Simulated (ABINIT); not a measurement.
# BaFeO3 (Pm-3m) in ABINIT: settings compared

Aim: see how the results for BaFeO3 move with the level of theory and the settings. Levels: PBEsol, PBE. Tasks: single point.

Everything below comes from runs of ABINIT 10.8.3 (patched build). Logs are shortened: lines on timing, memory, paths and dates and some standing lists are left out, and cuts for length are marked. The log counts tension as positive stress, the text compression.

### 1 Starting point

The structure is cubic, space group Pm-3m (No. 221). Conventional cell: a = 4.020 Å, b = 4.020 Å, c = 4.020 Å, α = 90.00°, β = 90.00°, γ = 90.00°. Ba (site symmetry m-3m) has 12 O at 2.84 Å as nearest neighbours. Fe (site symmetry m-3m) is surrounded by 6 O at 2.01 Å. O (site symmetry 4/mmm) has 2 Fe at 2.01 Å as nearest neighbours.

### 2 Single point, PBEsol, collinear spin, ferromagnetic start

Contents of run.abi:

```
# Pseudopotentials
pp_dirpath "./"
pseudos "Ba.GGA_PBE-JTH.xml, Fe.GGA_PBE-JTH.xml, O.GGA_PBE-JTH.xml"

# Structure
acell 3*1.0 Angstrom
rprim
     4.0200000000     0.0000000000     0.0000000000
     0.0000000000     4.0200000000     0.0000000000
     0.0000000000     0.0000000000     4.0200000000
ntypat 3
znucl 56 26 8
natom 5
typat 1 2 3 3 3
xcart
     0.0000000000     0.0000000000     0.0000000000
     2.0100000000     2.0100000000     2.0100000000
     2.0100000000     0.0000000000     2.0100000000
     0.0000000000     2.0100000000     2.0100000000
     2.0100000000     2.0100000000     0.0000000000 Angstrom

# Plane-wave basis
ecut 26.0
pawecutdg 48.0
pawxcdev 0

# k points
kptopt 1
ngkpt 7 7 7
nshiftk 1
shiftk 0.0 0.0 0.0

# Exchange and correlation
ixc -116133

# Bands and occupations
nband 28
occopt 3
tsmear 0.05 eV

# Spin
nsppol 2
spinat
     0.0000000000     0.0000000000     0.0000000000
     0.0000000000     0.0000000000     5.0000000000
     0.0000000000     0.0000000000     0.0000000000
     0.0000000000     0.0000000000     0.0000000000
     0.0000000000     0.0000000000     0.0000000000

# SCF cycle
nstep 100
tolvrs 1.0e-9

# Output
iomode 3
prtwf 0
prtden 0
prteig 0
prtebands 0
enunit 2
```

Potentials or basis: JTH PAW PBE v2.0.

The run is started by

```
> abinit run.abi > log 2>&1
```

run.abo:

```text
.Version 10.8.3 of ABINIT
 Symmetries : space group Pm -3 m (#221); Bravais cP (primitive cubic)
================================================================================
 Values of the parameters that define the memory need of the present run
     intxc =       0    ionmov =       0      iscf =      17    lmnmax =      18
     lnmax =       6     mgfft =      36  mpssoang =       3    mqgrid =    3001
     natom =       5  nloc_mem =       2    nspden =       2   nspinor =       1
    nsppol =       2      nsym =      48    n1xccc =       1    ntypat =       3
    occopt =       3   xclevel =       2
       mpw =        2790          nfft =       46656          nkpt =          20
 PAW method is used; the additional fine FFT grid is defined by:
   mgfftf=        48    nfftf =    110592
================================================================================
================================================================================

--------------------------------------------------------------------------------
------------- Echo of variables that govern the present computation ------------
--------------------------------------------------------------------------------
 -outvars: echo values of preprocessed input variables --------
            acell      1.8897261259E+00  1.8897261259E+00  1.8897261259E+00 Bohr
              amu      1.37327000E+02  5.58470000E+01  1.59994000E+01
             ecut      2.60000000E+01 Hartree
           enunit           2
              ixc     -116133
         kptrlatt        7    0    0      0    7    0      0    0    7
          kptrlen      5.31768932E+01
            natom           5
            nband          28
            ngfft          36      36      36
          ngfftdg          48      48      48
             nkpt          20
           nspden           2
           nsppol           2
            nstep         100
             nsym          48
           ntypat           3
           occopt           3
        pawecutdg      4.80000000E+01 Hartree
         pawxcdev           0
           prtden           0
        prtebands           0
           prteig           0
            prtwf           0
            rprim      4.0200000000E+00  0.0000000000E+00  0.0000000000E+00
                       0.0000000000E+00  4.0200000000E+00  0.0000000000E+00
                       0.0000000000E+00  0.0000000000E+00  4.0200000000E+00
          spgroup         221
           spinat      0.0000000000E+00  0.0000000000E+00  0.0000000000E+00
                       0.0000000000E+00  0.0000000000E+00  5.0000000000E+00
                       0.0000000000E+00  0.0000000000E+00  0.0000000000E+00
                       0.0000000000E+00  0.0000000000E+00  0.0000000000E+00
                       0.0000000000E+00  0.0000000000E+00  0.0000000000E+00
           tolvrs      1.00000000E-09
           tsmear      1.83746611E-03 Hartree
            typat      1  2  3  3  3
           useylm           1
           xangst      0.0000000000E+00  0.0000000000E+00  0.0000000000E+00
                       2.0100000000E+00  2.0100000000E+00  2.0100000000E+00
                       2.0100000000E+00  0.0000000000E+00  2.0100000000E+00
                       0.0000000000E+00  2.0100000000E+00  2.0100000000E+00
                       2.0100000000E+00  2.0100000000E+00  0.0000000000E+00
            xcart      0.0000000000E+00  0.0000000000E+00  0.0000000000E+00
                       3.7983495131E+00  3.7983495131E+00  3.7983495131E+00
                       3.7983495131E+00  0.0000000000E+00  3.7983495131E+00
                       0.0000000000E+00  3.7983495131E+00  3.7983495131E+00
                       3.7983495131E+00  3.7983495131E+00  0.0000000000E+00
             xred      0.0000000000E+00  0.0000000000E+00  0.0000000000E+00
                       5.0000000000E-01  5.0000000000E-01  5.0000000000E-01
                       5.0000000000E-01  0.0000000000E+00  5.0000000000E-01
                       0.0000000000E+00  5.0000000000E-01  5.0000000000E-01
                       5.0000000000E-01  5.0000000000E-01  0.0000000000E+00
            znucl       56.00000   26.00000    8.00000

================================================================================

 chkinp: Checking input parameters for consistency.

================================================================================
== DATASET  1 ==================================================================

--- !DatasetInfo
iteration_state: {dtset: 1, }
dimensions: {natom: 5, nkpt: 20, mband: 28, nsppol: 2, nspinor: 1, nspden: 2, mpw: 2790, }
cutoff_energies: {ecut:  26.0, pawecutdg:  48.0, }
electrons: {nelect:   4.40000000E+01, charge:   0.00000000E+00, occopt:   3.00000000E+00, tsmear:   1.83746611E-03, }
meta: {optdriver: 0, ionmov: 0, optcell: 0, iscf: 17, paral_kgb: 0, }
...

 Real(R)+Recip(G) space primitive vectors, cartesian coordinates (Bohr,Bohr^-1):
 R(1)=  7.5966990  0.0000000  0.0000000  G(1)=  0.1316361  0.0000000  0.0000000
[... 150 lines left out ...]
       0.500000000000      0.500000000000      0.500000000000
       0.500000000000      0.000000000000      0.500000000000
       0.000000000000      0.500000000000      0.500000000000
       0.500000000000      0.500000000000      0.000000000000
 rms dE/dt=  0.0000E+00; max dE/dt=  0.0000E+00; dE/dt below (all hartree)
    1       0.000000000000      0.000000000000      0.000000000000
    2       0.000000000000      0.000000000000      0.000000000000
    3       0.000000000000      0.000000000000      0.000000000000
    4       0.000000000000      0.000000000000      0.000000000000
    5       0.000000000000      0.000000000000      0.000000000000

 cartesian coordinates (angstrom) at end:
    1      0.00000000000000     0.00000000000000     0.00000000000000
    2      2.01000000000000     2.01000000000000     2.01000000000000
    3      2.01000000000000     0.00000000000000     2.01000000000000
    4      0.00000000000000     2.01000000000000     2.01000000000000
    5      2.01000000000000     2.01000000000000     0.00000000000000

 cartesian forces (hartree/bohr) at end:
    1     -0.00000000000000    -0.00000000000000    -0.00000000000000
    2     -0.00000000000000    -0.00000000000000    -0.00000000000000
    3     -0.00000000000000    -0.00000000000000    -0.00000000000000
    4     -0.00000000000000    -0.00000000000000    -0.00000000000000
    5     -0.00000000000000    -0.00000000000000    -0.00000000000000
 frms,max,avg= 0.0000000E+00 0.0000000E+00   0.000E+00  0.000E+00  0.000E+00 h/b

 cartesian forces (eV/Angstrom) at end:
    1     -0.00000000000000    -0.00000000000000    -0.00000000000000
    2     -0.00000000000000    -0.00000000000000    -0.00000000000000
    3     -0.00000000000000    -0.00000000000000    -0.00000000000000
    4     -0.00000000000000    -0.00000000000000    -0.00000000000000
    5     -0.00000000000000    -0.00000000000000    -0.00000000000000
 frms,max,avg= 0.0000000E+00 0.0000000E+00   0.000E+00  0.000E+00  0.000E+00 e/A
 length scales=  1.889726125908  1.889726125908  1.889726125908 bohr
              =  1.000000000000  1.000000000000  1.000000000000 angstroms
 Fermi (or HOMO) energy (hartree) =   0.13830   Average Vxc (hartree)=  -0.42188
 Magnetization (Bohr magneton)=  3.86344494E+00
 Total spin up =  2.39317225E+01   Total spin down =  2.00682775E+01
 Eigenvalues (hartree) for nkpt=  20  k points, SPIN UP:
 kpt#   1, nband= 28, wtk=  0.00292, kpt=  0.0000  0.0000  0.0000 (reduced coord)
  -3.16569   -1.91968   -1.91968   -1.91968   -0.78101   -0.50980   -0.47262   -0.47262
  -0.23681   -0.23681   -0.23681    0.00329    0.00329    0.00329    0.00813    0.00813
   0.00813    0.04713    0.04713    0.07813    0.07813    0.07813    0.10975    0.10975
   0.10975    0.31147    0.31147    0.35729
      occupation numbers for kpt#   1
   1.00000    1.00000    1.00000    1.00000    1.00000    1.00000    1.00000    1.00000
   1.00000    1.00000    1.00000    1.00000    1.00000    1.00000    1.00000    1.00000
   1.00000    1.00000    1.00000    1.00000    1.00000    1.00000    1.00000    1.00000
   1.00000    0.00000    0.00000    0.00000
 prteigrs : prtvol=0 or 1, do not print more k-points.

 Eigenvalues (hartree) for nkpt=  20  k points, SPIN DOWN:
 kpt#   1, nband= 28, wtk=  0.00292, kpt=  0.0000  0.0000  0.0000 (reduced coord)
  -3.02833   -1.78577   -1.78577   -1.78577   -0.78037   -0.49831   -0.45946   -0.45946
  -0.23571   -0.23571   -0.23571    0.01136    0.01136    0.01136    0.09302    0.09302
   0.09302    0.12195    0.12195    0.12195    0.12785    0.12785    0.12785    0.15921
   0.15921    0.31396    0.31396    0.37268
      occupation numbers for kpt#   1
   1.00000    1.00000    1.00000    1.00000    1.00000    1.00000    1.00000    1.00000
   1.00000    1.00000    1.00000    1.00000    1.00000    1.00000    1.00000    1.00000
   1.00000    0.99986    0.99986    0.99986    0.99661    0.99661    0.99661    0.00001
   0.00001    0.00000    0.00000    0.00000
 prteigrs : prtvol=0 or 1, do not print more k-points.

 Fermi (or HOMO) energy (eV) =   3.76330   Average Vxc (eV)= -11.47986
 Eigenvalues (   eV  ) for nkpt=  20  k points, SPIN UP:
 kpt#   1, nband= 28, wtk=  0.00292, kpt=  0.0000  0.0000  0.0000 (reduced coord)
 -86.14272  -52.23706  -52.23706  -52.23706  -21.25224  -13.87242  -12.86054  -12.86054
  -6.44384   -6.44384   -6.44384    0.08946    0.08946    0.08946    0.22129    0.22129
   0.22129    1.28248    1.28248    2.12597    2.12597    2.12597    2.98641    2.98641
   2.98641    8.47560    8.47560    9.72243
 prteigrs : prtvol=0 or 1, do not print more k-points.

 Eigenvalues (   eV  ) for nkpt=  20  k points, SPIN DOWN:
 kpt#   1, nband= 28, wtk=  0.00292, kpt=  0.0000  0.0000  0.0000 (reduced coord)
 -82.40505  -48.59337  -48.59337  -48.59337  -21.23496  -13.55963  -12.50267  -12.50267
  -6.41387   -6.41387   -6.41387    0.30918    0.30918    0.30918    2.53109    2.53109
   2.53109    3.31848    3.31848    3.31848    3.47905    3.47905    3.47905    4.33234
   4.33234    8.54320    8.54320   10.14102
 prteigrs : prtvol=0 or 1, do not print more k-points.

--- !EnergyTerms
iteration_state     : {dtset: 1, }
comment             : Components of total free energy in Hartree
kinetic             :  4.35233122950487E+01
hartree             :  5.44181833701472E+01
xc                  : -2.16023680310255E+01
Ewald energy        : -1.29261074049577E+02
psp_core            :  1.06929901174605E+01
local_psp           : -1.49319473644968E+02
PAW spherical_terms : -7.05932380476731E+00
internal            : -1.98607753747681E+02
'-kT*entropy'       : -1.44777223586711E-04
total_energy        : -1.98607898524905E+02
total_energy_eV     : -5.40439623826379E+03
...

--- !EnergyTermsDC
iteration_state     : {dtset: 1, }
comment             : '"Double-counting" decomposition of free energy'
band_energy         : -2.23181463011713E+01
Ewald energy        : -1.29261074049577E+02
psp_core            :  1.06929901174605E+01
xc_dc               : -5.20212183126930E+01
PAW spherical_terms : -5.70030146841885E+00
internal            : -1.98607750014400E+02
'-kT*entropy'       : -1.44777223586711E-04
total_energy_dc     : -1.98607894791623E+02
total_energy_dc_eV  : -5.40439613667601E+03
...

--- !EnergyTermsWithPAWCore
iteration_state     : {dtset: 1, }
comment             : 'Components of total free energy, including PAW core contributions'
Total energy        : -9.62925218544392E+03
Total energy DC     : -9.62925218171064E+03
Total energy (eV)   : -2.62025300478071E+05
Total energy DC (eV): -2.62025300376483E+05
...

 Cartesian components of stress tensor (hartree/bohr^3)
  sigma(1 1)=  3.90346790E-04  sigma(3 2)=  0.00000000E+00
  sigma(2 2)=  3.90346790E-04  sigma(3 1)=  0.00000000E+00
  sigma(3 3)=  3.90346790E-04  sigma(2 1)=  0.00000000E+00

-Cartesian components of stress tensor (GPa)         [Pressure= -1.1484E+01 GPa]
- sigma(1 1)=  1.14843991E+01  sigma(3 2)=  0.00000000E+00
- sigma(2 2)=  1.14843991E+01  sigma(3 1)=  0.00000000E+00
- sigma(3 3)=  1.14843991E+01  sigma(2 1)=  0.00000000E+00

== END DATASET(S) ==============================================================
================================================================================

 -outvars: echo values of variables after computation  --------
            acell      1.8897261259E+00  1.8897261259E+00  1.8897261259E+00 Bohr
           etotal     -1.9860789479E+02
            fcart     -0.0000000000E+00 -0.0000000000E+00 -0.0000000000E+00
                      -0.0000000000E+00 -0.0000000000E+00 -0.0000000000E+00
                      -0.0000000000E+00 -0.0000000000E+00 -0.0000000000E+00
                      -0.0000000000E+00 -0.0000000000E+00 -0.0000000000E+00
                      -0.0000000000E+00 -0.0000000000E+00 -0.0000000000E+00
            rprim      4.0200000000E+00  0.0000000000E+00  0.0000000000E+00
                       0.0000000000E+00  4.0200000000E+00  0.0000000000E+00
                       0.0000000000E+00  0.0000000000E+00  4.0200000000E+00
           strten      3.9034679021E-04  3.9034679021E-04  3.9034679021E-04
                       0.0000000000E+00  0.0000000000E+00  0.0000000000E+00
           xangst      0.0000000000E+00  0.0000000000E+00  0.0000000000E+00
                       2.0100000000E+00  2.0100000000E+00  2.0100000000E+00
                       2.0100000000E+00  0.0000000000E+00  2.0100000000E+00
                       0.0000000000E+00  2.0100000000E+00  2.0100000000E+00
                       2.0100000000E+00  2.0100000000E+00  0.0000000000E+00
             xred      0.0000000000E+00  0.0000000000E+00  0.0000000000E+00
                       5.0000000000E-01  5.0000000000E-01  5.0000000000E-01
                       5.0000000000E-01  0.0000000000E+00  5.0000000000E-01
                       0.0000000000E+00  5.0000000000E-01  5.0000000000E-01
                       5.0000000000E-01  5.0000000000E-01  0.0000000000E+00
 Calculation completed.
```

Wall time 5.9 min (1 thread of Arm Neoverse V2, shared host); peak memory 0.22 GiB.

Results:

* Free energy: -5404.3961 eV
* Pressure: -11.5 GPa
* Band gap on the k mesh: none (metal or under the smearing width)
* Net moment: 3.86 μB per cell
* Site moments: Ba +0.01; Fe +3.16; O +0.16 μB
* Valence electrons inside the program's atomic spheres: Ba 6.53; Fe 14.09; O 4.44

Levels at points of the mesh, in eV from the Fermi level:
Spin up:
```tsv
k point	band 21	band 22	band 23	band 24	band 25	band 26	band 27	band 28
(0.00, 0.00, 0.00)	-1.64	-1.64	-0.78	-0.78	-0.78	4.71	4.71	5.96
```
Spin down:
```csv
k point,band 18,band 19,band 20,band 21,band 22,band 23
"(0.00, 0.00, 0.00)",-0.44,-0.44,-0.44,-0.28,-0.28,-0.28
```

Caveat: this set's barium file shifts pressures by 1.5 GPa and gaps by 0.1 eV against other sets; the PAW data sets were made with another functional, which shifts forces and pressure a little; a cell with one magnetic atom can't hold antiferromagnetic order, which such compounds often take; semilocal functionals often make such compounds metallic where correlation or magnetic order opens a gap, which also shifts bond lengths. The run has no spin-orbit coupling, so splittings on Ba are missing.

(Continued in part 2 of 2.)
